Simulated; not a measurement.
**Band table of NaTl**

```
Na Tl
1.0
     0.00000    3.73530    3.73530
     3.73530    0.00000    3.73530
     3.73530    3.73530    0.00000
Na Tl
2 2
Direct
  0.50000 0.50000 0.50000
  0.75000 0.75000 0.75000
  0.00000 0.00000 0.00000
  0.25000 0.25000 0.25000
```

Atoms are numbered in the order listed.

Structure: COD 1541020, as refined from experiment and not relaxed.

No spin–orbit coupling, which matters for the heavy atoms here.

All numbers below come from DFT, PBE, all-electron LAPW, scalar-relativistic.

Sampling and basis: a Γ-centred 10×10×10 k mesh, Fermi–Dirac smearing of 0.05 eV, basis error target 1 meV/atom, no spin polarisation.

Path points, in fractions of the reciprocal vectors: Γ (0.000, 0.000, 0.000), X (0.500, 0.000, 0.500), U (0.625, 0.250, 0.625), K (0.375, 0.375, 0.750), L (0.500, 0.500, 0.500), W (0.500, 0.250, 0.750). Levels in eV from the Fermi level; bands 31 to 51, counted from the lowest band of the run. The gap is zero.

```
# k(1/Å) point b31 b32 b33 b34 b35 b36 b37 b38 b39 b40 b41 b42 b43 b44 b45 b46 b47 b48 b49 b50 b51
0.000 Γ -11.89 -11.89 -11.89 -11.86 -11.86 -11.50 -11.50 -11.50 -11.44 -11.44 -8.95 -2.81 0.83 0.83 0.83 1.68 1.68 1.68 2.16 4.79 4.79
0.060 - -11.89 -11.89 -11.89 -11.86 -11.85 -11.50 -11.49 -11.49 -11.44 -11.43 -8.93 -2.85 0.70 0.70 0.87 1.48 1.83 1.83 2.39 4.59 4.81
0.120 - -11.90 -11.89 -11.89 -11.85 -11.83 -11.52 -11.49 -11.49 -11.44 -11.43 -8.89 -2.98 0.43 0.43 0.99 1.18 2.15 2.15 2.79 4.21 4.87
0.180 - -11.91 -11.90 -11.90 -11.85 -11.82 -11.54 -11.48 -11.48 -11.45 -11.42 -8.83 -3.18 0.14 0.14 0.89 1.14 2.52 2.52 3.23 3.82 4.98
0.240 - -11.92 -11.90 -11.90 -11.84 -11.80 -11.57 -11.47 -11.47 -11.46 -11.42 -8.73 -3.42 -0.15 -0.15 0.62 1.29 2.91 2.91 3.51 3.71 5.14
0.300 - -11.93 -11.91 -11.91 -11.82 -11.77 -11.60 -11.47 -11.46 -11.46 -11.42 -8.62 -3.70 -0.41 -0.41 0.39 1.36 3.30 3.30 3.34 4.22 5.34
0.360 - -11.93 -11.91 -11.91 -11.81 -11.75 -11.63 -11.48 -11.45 -11.45 -11.42 -8.47 -4.01 -0.66 -0.66 0.19 1.31 3.37 3.70 3.70 4.76 5.60
0.421 - -11.93 -11.92 -11.92 -11.79 -11.73 -11.66 -11.50 -11.44 -11.44 -11.43 -8.31 -4.32 -0.88 -0.88 0.02 1.14 3.56 4.08 4.08 5.32 5.91
0.481 - -11.93 -11.93 -11.93 -11.78 -11.70 -11.69 -11.51 -11.44 -11.43 -11.43 -8.12 -4.65 -1.07 -1.07 -0.11 0.92 3.88 4.44 4.44 5.90 6.26
0.541 - -11.93 -11.93 -11.92 -11.76 -11.72 -11.67 -11.53 -11.45 -11.41 -11.41 -7.91 -4.98 -1.24 -1.24 -0.21 0.68 4.27 4.80 4.80 6.50 6.64
0.601 - -11.94 -11.94 -11.91 -11.75 -11.74 -11.65 -11.55 -11.47 -11.40 -11.40 -7.68 -5.31 -1.38 -1.38 -0.27 0.46 4.71 5.14 5.14 6.93 7.00
0.661 - -11.94 -11.94 -11.90 -11.78 -11.71 -11.62 -11.57 -11.48 -11.40 -11.40 -7.43 -5.64 -1.49 -1.49 -0.30 0.25 5.18 5.46 5.46 7.16 7.26
0.721 - -11.94 -11.94 -11.89 -11.80 -11.69 -11.60 -11.60 -11.50 -11.39 -11.39 -7.16 -5.96 -1.56 -1.56 -0.29 0.07 5.68 5.77 5.77 7.34 7.34
0.781 - -11.94 -11.94 -11.87 -11.83 -11.67 -11.62 -11.57 -11.52 -11.39 -11.39 -6.88 -6.28 -1.61 -1.61 -0.25 -0.07 6.01 6.01 6.20 7.27 7.27
0.841 X -11.94 -11.94 -11.85 -11.85 -11.64 -11.64 -11.55 -11.55 -11.38 -11.38 -6.58 -6.58 -1.62 -1.62 -0.18 -0.18 6.11 6.11 6.74 6.74 7.22
0.862 - -11.95 -11.94 -11.85 -11.85 -11.64 -11.64 -11.55 -11.55 -11.38 -11.38 -6.59 -6.58 -1.64 -1.62 -0.18 -0.16 6.06 6.09 6.70 6.79 7.18
0.884 - -11.95 -11.94 -11.85 -11.85 -11.64 -11.64 -11.55 -11.55 -11.38 -11.38 -6.59 -6.58 -1.69 -1.62 -0.17 -0.09 5.94 6.05 6.61 6.91 7.09
0.905 - -11.95 -11.94 -11.85 -11.84 -11.64 -11.64 -11.55 -11.55 -11.38 -11.38 -6.60 -6.57 -1.76 -1.61 -0.17 0.01 5.79 5.98 6.50 6.98 7.07
0.926 - -11.95 -11.94 -11.85 -11.84 -11.64 -11.64 -11.56 -11.55 -11.38 -11.38 -6.60 -6.56 -1.85 -1.60 -0.16 0.14 5.62 5.89 6.38 6.84 7.24
0.947 - -11.96 -11.95 -11.85 -11.83 -11.65 -11.64 -11.57 -11.55 -11.38 -11.38 -6.62 -6.54 -1.94 -1.58 -0.15 0.29 5.46 5.79 6.25 6.71 7.42
0.968 - -11.96 -11.95 -11.85 -11.82 -11.65 -11.64 -11.57 -11.55 -11.38 -11.37 -6.63 -6.52 -2.04 -1.56 -0.13 0.46 5.29 5.67 6.11 6.57 7.58
0.990 - -11.96 -11.95 -11.85 -11.81 -11.65 -11.64 -11.58 -11.55 -11.38 -11.37 -6.65 -6.50 -2.14 -1.54 -0.12 0.63 5.13 5.55 5.98 6.43 7.60
1.011 - -11.97 -11.95 -11.85 -11.80 -11.65 -11.64 -11.59 -11.55 -11.38 -11.37 -6.67 -6.47 -2.23 -1.52 -0.10 0.82 4.97 5.43 5.85 6.29 7.60
1.032 - -11.97 -11.95 -11.85 -11.79 -11.65 -11.64 -11.60 -11.55 -11.38 -11.36 -6.70 -6.44 -2.32 -1.49 -0.08 1.01 4.81 5.30 5.71 6.15 7.57
1.053 - -11.97 -11.95 -11.84 -11.78 -11.65 -11.64 -11.61 -11.55 -11.38 -11.36 -6.72 -6.40 -2.40 -1.46 -0.06 1.21 4.65 5.17 5.58 6.01 7.52
1.075 - -11.98 -11.95 -11.84 -11.77 -11.66 -11.64 -11.62 -11.55 -11.38 -11.36 -6.75 -6.37 -2.48 -1.42 -0.04 1.41 4.50 5.03 5.46 5.88 7.45
1.096 - -11.98 -11.95 -11.84 -11.76 -11.66 -11.64 -11.63 -11.55 -11.38 -11.36 -6.79 -6.33 -2.54 -1.39 -0.01 1.62 4.35 4.90 5.33 5.75 7.36
1.117 - -11.98 -11.95 -11.84 -11.75 -11.66 -11.64 -11.63 -11.55 -11.38 -11.36 -6.83 -6.28 -2.60 -1.35 0.02 1.83 4.21 4.77 5.21 5.62 7.27
1.138 U -11.98 -11.95 -11.84 -11.74 -11.66 -11.65 -11.63 -11.55 -11.38 -11.35 -6.87 -6.23 -2.65 -1.30 0.05 2.03 4.07 4.64 5.10 5.50 7.17
1.175 - -11.98 -11.95 -11.84 -11.73 -11.67 -11.66 -11.63 -11.55 -11.38 -11.35 -6.90 -6.21 -2.67 -1.32 0.11 2.14 3.96 4.46 5.18 5.49 7.11
1.212 - -11.98 -11.95 -11.83 -11.73 -11.68 -11.66 -11.63 -11.55 -11.38 -11.35 -6.92 -6.18 -2.67 -1.39 0.28 2.24 3.74 4.22 5.30 5.62 7.02
1.249 - -11.98 -11.96 -11.83 -11.72 -11.68 -11.66 -11.63 -11.56 -11.38 -11.35 -6.94 -6.15 -2.66 -1.50 0.50 2.33 3.47 4.02 5.38 5.85 6.92
1.286 - -11.98 -11.96 -11.82 -11.72 -11.69 -11.66 -11.62 -11.56 -11.37 -11.35 -6.96 -6.13 -2.65 -1.61 0.75 2.37 3.21 3.85 5.44 6.12 6.81
1.322 - -11.98 -11.96 -11.81 -11.72 -11.69 -11.66 -11.62 -11.56 -11.37 -11.36 -6.98 -6.11 -2.62 -1.70 1.02 2.33 3.05 3.71 5.50 6.40 6.73
1.359 - -11.98 -11.96 -11.81 -11.72 -11.70 -11.66 -11.62 -11.57 -11.37 -11.36 -6.99 -6.10 -2.61 -1.76 1.27 2.17 3.01 3.60 5.55 6.61 6.70
1.396 - -11.98 -11.97 -11.81 -11.72 -11.70 -11.66 -11.62 -11.57 -11.37 -11.36 -6.99 -6.09 -2.60 -1.79 1.39 2.07 3.01 3.56 5.56 6.62 6.80
1.433 - -11.98 -11.96 -11.81 -11.72 -11.70 -11.66 -11.62 -11.57 -11.37 -11.36 -6.99 -6.10 -2.61 -1.76 1.27 2.17 3.01 3.60 5.55 6.61 6.70
1.470 - -11.98 -11.96 -11.81 -11.72 -11.69 -11.66 -11.62 -11.56 -11.37 -11.36 -6.98 -6.11 -2.62 -1.70 1.02 2.33 3.05 3.71 5.50 6.40 6.73
1.506 - -11.98 -11.96 -11.82 -11.72 -11.69 -11.66 -11.62 -11.56 -11.37 -11.35 -6.96 -6.13 -2.65 -1.61 0.75 2.37 3.21 3.85 5.44 6.12 6.81
1.543 - -11.98 -11.96 -11.83 -11.72 -11.68 -11.66 -11.63 -11.56 -11.38 -11.35 -6.94 -6.15 -2.66 -1.50 0.50 2.33 3.47 4.02 5.38 5.85 6.92
1.580 - -11.98 -11.95 -11.83 -11.73 -11.68 -11.66 -11.63 -11.55 -11.38 -11.35 -6.92 -6.18 -2.67 -1.39 0.28 2.24 3.74 4.22 5.30 5.62 7.02
1.617 - -11.98 -11.95 -11.84 -11.73 -11.67 -11.66 -11.63 -11.55 -11.38 -11.35 -6.90 -6.21 -2.67 -1.32 0.11 2.14 3.96 4.46 5.18 5.49 7.11
1.653 K -11.98 -11.95 -11.84 -11.74 -11.66 -11.65 -11.63 -11.55 -11.38 -11.35 -6.87 -6.23 -2.65 -1.30 0.05 2.03 4.07 4.64 5.10 5.50 7.17
1.717 - -11.98 -11.95 -11.84 -11.70 -11.68 -11.67 -11.63 -11.55 -11.38 -11.35 -7.03 -6.07 -2.75 -1.15 0.14 2.62 3.69 4.26 4.83 5.14 6.86
1.781 - -11.98 -11.95 -11.83 -11.72 -11.68 -11.67 -11.62 -11.55 -11.38 -11.36 -7.21 -5.87 -2.76 -0.98 0.23 3.06 3.37 3.90 4.76 4.82 6.53
1.845 - -11.98 -11.95 -11.83 -11.74 -11.70 -11.64 -11.62 -11.54 -11.38 -11.36 -7.41 -5.64 -2.69 -0.79 0.32 3.11 3.18 3.56 4.54 5.04 6.23
1.908 - -11.97 -11.95 -11.83 -11.77 -11.71 -11.61 -11.61 -11.54 -11.38 -11.37 -7.62 -5.39 -2.54 -0.59 0.39 2.93 3.04 3.24 4.29 5.54 6.00
1.972 - -11.96 -11.95 -11.84 -11.79 -11.72 -11.60 -11.59 -11.52 -11.39 -11.38 -7.84 -5.11 -2.34 -0.37 0.43 2.81 2.84 2.95 4.09 5.55 6.36
2.036 - -11.95 -11.95 -11.85 -11.80 -11.74 -11.59 -11.57 -11.51 -11.41 -11.39 -8.05 -4.81 -2.08 -0.15 0.44 2.57 2.69 2.84 3.94 5.30 6.14
2.099 - -11.95 -11.94 -11.87 -11.80 -11.76 -11.57 -11.56 -11.49 -11.42 -11.39 -8.25 -4.49 -1.76 0.07 0.43 2.33 2.46 2.91 3.85 5.03 5.60
2.163 - -11.94 -11.92 -11.88 -11.81 -11.77 -11.56 -11.55 -11.47 -11.44 -11.40 -8.42 -4.16 -1.41 0.27 0.40 2.12 2.25 3.02 3.81 4.75 5.04
2.227 - -11.93 -11.91 -11.89 -11.82 -11.79 -11.55 -11.54 -11.46 -11.46 -11.40 -8.58 -3.83 -1.02 0.39 0.45 1.94 2.08 3.10 3.85 4.41 4.56
2.291 - -11.93 -11.90 -11.89 -11.83 -11.81 -11.53 -11.53 -11.47 -11.45 -11.41 -8.71 -3.51 -0.60 0.40 0.60 1.78 1.94 2.99 3.97 3.98 4.31
2.354 - -11.92 -11.90 -11.89 -11.84 -11.82 -11.52 -11.52 -11.48 -11.44 -11.42 -8.81 -3.23 -0.15 0.46 0.70 1.67 1.82 2.65 3.47 4.16 4.35
2.418 - -11.90 -11.89 -11.89 -11.85 -11.84 -11.51 -11.51 -11.49 -11.44 -11.43 -8.89 -3.01 0.29 0.58 0.78 1.60 1.74 2.23 2.93 4.40 4.52
2.482 - -11.89 -11.89 -11.89 -11.85 -11.85 -11.50 -11.50 -11.49 -11.44 -11.43 -8.93 -2.86 0.67 0.74 0.82 1.61 1.69 1.85 2.43 4.65 4.71
2.546 Γ -11.89 -11.89 -11.89 -11.86 -11.86 -11.50 -11.50 -11.50 -11.44 -11.44 -8.95 -2.81 0.83 0.83 0.83 1.68 1.68 1.68 2.16 4.79 4.79
2.598 - -11.89 -11.89 -11.89 -11.85 -11.85 -11.50 -11.50 -11.50 -11.44 -11.44 -8.94 -2.84 0.73 0.79 0.79 1.66 1.73 1.73 2.36 4.73 4.73
2.650 - -11.90 -11.90 -11.89 -11.85 -11.85 -11.50 -11.50 -11.50 -11.43 -11.43 -8.91 -2.94 0.47 0.69 0.69 1.70 1.85 1.85 2.77 4.60 4.60
2.702 - -11.90 -11.90 -11.89 -11.84 -11.84 -11.51 -11.51 -11.50 -11.43 -11.43 -8.86 -3.10 0.18 0.55 0.55 1.83 2.00 2.00 3.23 4.45 4.45
2.754 - -11.91 -11.91 -11.89 -11.83 -11.83 -11.51 -11.51 -11.51 -11.43 -11.43 -8.79 -3.31 -0.10 0.41 0.41 2.03 2.15 2.15 3.67 4.34 4.34
2.806 - -11.92 -11.92 -11.89 -11.82 -11.82 -11.52 -11.52 -11.51 -11.42 -11.42 -8.70 -3.56 -0.35 0.28 0.28 2.28 2.28 2.28 3.92 4.29 4.29
2.858 - -11.92 -11.92 -11.89 -11.81 -11.81 -11.52 -11.52 -11.52 -11.42 -11.42 -8.60 -3.84 -0.57 0.15 0.15 2.37 2.37 2.56 3.95 4.30 4.30
2.910 - -11.93 -11.93 -11.89 -11.80 -11.80 -11.52 -11.52 -11.52 -11.42 -11.42 -8.47 -4.13 -0.75 0.04 0.04 2.41 2.41 2.85 3.93 4.40 4.40
2.962 - -11.93 -11.93 -11.89 -11.80 -11.80 -11.53 -11.53 -11.53 -11.41 -11.41 -8.34 -4.43 -0.90 -0.07 -0.07 2.42 2.42 3.10 3.94 4.56 4.56
3.014 - -11.93 -11.93 -11.89 -11.79 -11.79 -11.54 -11.53 -11.53 -11.41 -11.41 -8.19 -4.72 -1.02 -0.15 -0.15 2.39 2.39 3.25 4.10 4.79 4.79
3.066 - -11.93 -11.93 -11.89 -11.79 -11.79 -11.54 -11.53 -11.53 -11.41 -11.41 -8.04 -5.00 -1.12 -0.23 -0.23 2.36 2.36 3.28 4.41 5.04 5.04
3.118 - -11.93 -11.93 -11.89 -11.79 -11.79 -11.55 -11.53 -11.53 -11.41 -11.41 -7.90 -5.25 -1.19 -0.28 -0.28 2.32 2.32 3.27 4.80 5.31 5.31
3.170 - -11.93 -11.93 -11.88 -11.79 -11.79 -11.55 -11.53 -11.53 -11.41 -11.41 -7.77 -5.46 -1.24 -0.33 -0.33 2.29 2.29 3.24 5.22 5.56 5.56
3.222 - -11.93 -11.93 -11.88 -11.79 -11.79 -11.55 -11.53 -11.53 -11.41 -11.41 -7.68 -5.59 -1.27 -0.35 -0.35 2.27 2.27 3.22 5.63 5.75 5.75
3.274 L -11.93 -11.93 -11.88 -11.78 -11.78 -11.55 -11.53 -11.53 -11.41 -11.41 -7.65 -5.64 -1.28 -0.36 -0.36 2.27 2.27 3.21 5.83 5.83 5.85
3.316 - -11.93 -11.93 -11.88 -11.78 -11.78 -11.56 -11.53 -11.53 -11.41 -11.41 -7.64 -5.64 -1.36 -0.38 -0.28 2.21 2.29 3.30 5.54 5.82 6.13
3.359 - -11.94 -11.93 -11.88 -11.78 -11.78 -11.56 -11.53 -11.53 -11.41 -11.40 -7.62 -5.65 -1.53 -0.43 -0.11 2.10 2.38 3.52 5.23 5.77 6.41
3.401 - -11.95 -11.94 -11.87 -11.78 -11.77 -11.57 -11.54 -11.53 -11.40 -11.40 -7.59 -5.66 -1.74 -0.51 0.09 1.98 2.52 3.81 4.93 5.68 6.45
3.444 - -11.96 -11.94 -11.86 -11.77 -11.76 -11.59 -11.55 -11.54 -11.40 -11.39 -7.55 -5.67 -1.95 -0.63 0.29 1.89 2.72 4.14 4.63 5.52 6.38
3.486 - -11.96 -11.94 -11.85 -11.76 -11.75 -11.60 -11.55 -11.54 -11.40 -11.38 -7.49 -5.70 -2.14 -0.77 0.48 1.84 2.97 4.34 4.50 5.32 6.38
3.529 - -11.97 -11.95 -11.84 -11.76 -11.74 -11.62 -11.56 -11.54 -11.39 -11.37 -7.43 -5.73 -2.30 -0.94 0.66 1.83 3.24 4.06 4.88 5.11 6.41
3.571 - -11.97 -11.95 -11.84 -11.75 -11.72 -11.64 -11.57 -11.55 -11.39 -11.37 -7.35 -5.79 -2.43 -1.12 0.83 1.85 3.52 3.80 4.94 5.27 6.47
3.614 - -11.98 -11.95 -11.83 -11.74 -11.70 -11.66 -11.59 -11.55 -11.38 -11.36 -7.26 -5.85 -2.53 -1.31 0.99 1.89 3.55 3.71 4.89 5.66 6.55
3.656 - -11.98 -11.96 -11.82 -11.73 -11.69 -11.68 -11.60 -11.56 -11.38 -11.36 -7.16 -5.94 -2.59 -1.50 1.15 1.96 3.31 3.75 5.04 6.06 6.64
3.699 - -11.98 -11.96 -11.81 -11.72 -11.69 -11.67 -11.61 -11.56 -11.37 -11.36 -7.05 -6.04 -2.60 -1.69 1.31 2.04 3.10 3.64 5.36 6.44 6.74
3.741 - -11.98 -11.97 -11.80 -11.72 -11.70 -11.65 -11.62 -11.57 -11.37 -11.36 -6.93 -6.15 -2.58 -1.87 1.47 2.10 2.94 3.47 5.77 6.79 6.85
3.784 - -11.98 -11.97 -11.79 -11.74 -11.69 -11.65 -11.63 -11.58 -11.36 -11.36 -6.80 -6.28 -2.53 -2.04 1.63 2.12 2.85 3.29 6.22 6.97 7.02
3.826 - -11.98 -11.97 -11.78 -11.75 -11.68 -11.65 -11.62 -11.59 -11.36 -11.36 -6.67 -6.41 -2.45 -2.20 1.79 2.06 2.86 3.11 6.65 7.06 7.12
3.869 W -11.98 -11.98 -11.77 -11.77 -11.66 -11.66 -11.61 -11.61 -11.36 -11.36 -6.54 -6.54 -2.33 -2.33 1.94 1.94 2.96 2.96 6.95 6.95 7.34
3.899 - -11.98 -11.98 -11.77 -11.77 -11.66 -11.66 -11.60 -11.60 -11.36 -11.36 -6.54 -6.54 -2.33 -2.33 1.88 1.88 3.03 3.03 6.95 6.95 7.34
3.929 - -11.98 -11.98 -11.77 -11.77 -11.66 -11.66 -11.60 -11.60 -11.36 -11.36 -6.54 -6.54 -2.31 -2.31 1.72 1.72 3.21 3.21 6.95 6.95 7.33
3.959 - -11.97 -11.97 -11.78 -11.78 -11.66 -11.66 -11.60 -11.60 -11.36 -11.36 -6.54 -6.54 -2.28 -2.28 1.53 1.53 3.43 3.43 6.94 6.94 7.32
3.989 - -11.97 -11.97 -11.79 -11.79 -11.65 -11.65 -11.60 -11.60 -11.36 -11.36 -6.55 -6.55 -2.24 -2.24 1.32 1.32 3.69 3.69 6.94 6.94 7.30
4.019 - -11.97 -11.97 -11.79 -11.79 -11.65 -11.65 -11.59 -11.59 -11.36 -11.36 -6.55 -6.55 -2.19 -2.19 1.10 1.10 3.96 3.96 6.93 6.93 7.28
4.049 - -11.97 -11.97 -11.80 -11.80 -11.65 -11.65 -11.59 -11.59 -11.37 -11.37 -6.56 -6.56 -2.13 -2.13 0.90 0.90 4.24 4.24 6.91 6.91 7.26
4.079 - -11.96 -11.96 -11.81 -11.81 -11.65 -11.65 -11.58 -11.58 -11.37 -11.37 -6.56 -6.56 -2.06 -2.06 0.69 0.69 4.52 4.52 6.90 6.90 7.24
4.109 - -11.96 -11.96 -11.82 -11.82 -11.65 -11.65 -11.57 -11.57 -11.37 -11.37 -6.57 -6.57 -1.98 -1.98 0.50 0.50 4.81 4.81 6.88 6.88 7.22
4.139 - -11.96 -11.96 -11.83 -11.83 -11.64 -11.64 -11.57 -11.57 -11.38 -11.38 -6.57 -6.57 -1.90 -1.90 0.32 0.32 5.10 5.10 6.87 6.87 7.21
4.169 - -11.95 -11.95 -11.84 -11.84 -11.64 -11.64 -11.56 -11.56 -11.38 -11.38 -6.58 -6.58 -1.82 -1.82 0.16 0.16 5.37 5.37 6.85 6.85 7.21
4.199 - -11.95 -11.95 -11.84 -11.84 -11.64 -11.64 -11.55 -11.55 -11.38 -11.38 -6.58 -6.58 -1.75 -1.75 0.02 0.02 5.64 5.64 6.82 6.82 7.20
4.229 - -11.95 -11.95 -11.85 -11.85 -11.64 -11.64 -11.55 -11.55 -11.38 -11.38 -6.58 -6.58 -1.68 -1.68 -0.08 -0.08 5.87 5.87 6.79 6.79 7.21
4.259 - -11.95 -11.95 -11.85 -11.85 -11.64 -11.64 -11.55 -11.55 -11.38 -11.38 -6.58 -6.58 -1.64 -1.64 -0.15 -0.15 6.04 6.04 6.75 6.75 7.21
4.289 X -11.94 -11.94 -11.85 -11.85 -11.64 -11.64 -11.55 -11.55 -11.38 -11.38 -6.58 -6.58 -1.62 -1.62 -0.18 -0.18 6.11 6.11 6.74 6.74 7.22
```

Run time: the run behind this (4 atoms in its input) took 1.7 min on one thread (processor not recorded). The command was `dft run input.yaml --threads 1 --pin off --max-ram 3072MiB --backend cpu --events-out ev --progress --plain --runs-dir out`. The program was a development build.
